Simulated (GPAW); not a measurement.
Al2O3 in GPAW: the effect of functional

Al2O3:

```xyz
10
Lattice="4.4335 -2.8699 0.0000 4.4335 2.8699 0.0000 -2.1886 0.0000 4.6579" Properties=species:S:1:pos:R:3 pbc="T T T"
Al    0.2417    0.6665    2.7444
Al    6.3603   -0.4499    1.9965
Al    1.2141   -0.4558    0.1787
Al    5.4501    0.5236    4.4037
O     1.8880    0.7637    1.6276
O     3.9949    2.5307    1.2695
O     5.7666    0.6891    0.7035
O     4.9543   -0.7837    2.8962
O     2.7977   -2.7054    3.5376
O     0.7243   -0.7788    3.9315
```

The cell comes from a database or a generator and needn't be the stable form of this composition.

The cell isn't the ideal one: all atoms moved at random, sigma 0.1 Å a component.

Alike in all runs:

| Quantity | Value |
| --- | --- |
| Program | GPAW 26.7.0 |
| Task | dielectric tensor |
| Cutoff | 600 eV |
| Basis | pw |
| k mesh | 3 × 3 × 3 |
| Occupations | fermi-dirac, width 0.001 eV |
| Spin | no spin polarisation |

| functional | potentials or basis | gap on the mesh (eV) | dielectric constant (mean) |
| --- | --- | --- | --- |
| PBEsol | PAW data sets generated in the run's folder for this functional | ? | ? |
| AM05 | PAW data sets generated in the run's folder for this functional | 3.59 | 2.71 |
| RPBE | the program's PAW data sets (release 1.2.1) made for this functional | 3.71 | 2.65 |

What does the run with functional PBEsol give?

gap on the mesh 3.46 eV; dielectric constant 2.75 mean.

Caveats: all runs use coarse meshes; the long-wavelength limit can be off by a per cent or two; an odd mesh through Γ misses points on the zone boundary, where band edges often lie.

Runs at the PBE level aren't shown here.

Run times: 3 timed runs behind this (inputs of 10 atoms) needed 6.7 to 6.8 min of wall time each, on one thread of Arm Neoverse V1. The hosts were shared with other jobs, which can slow a run.
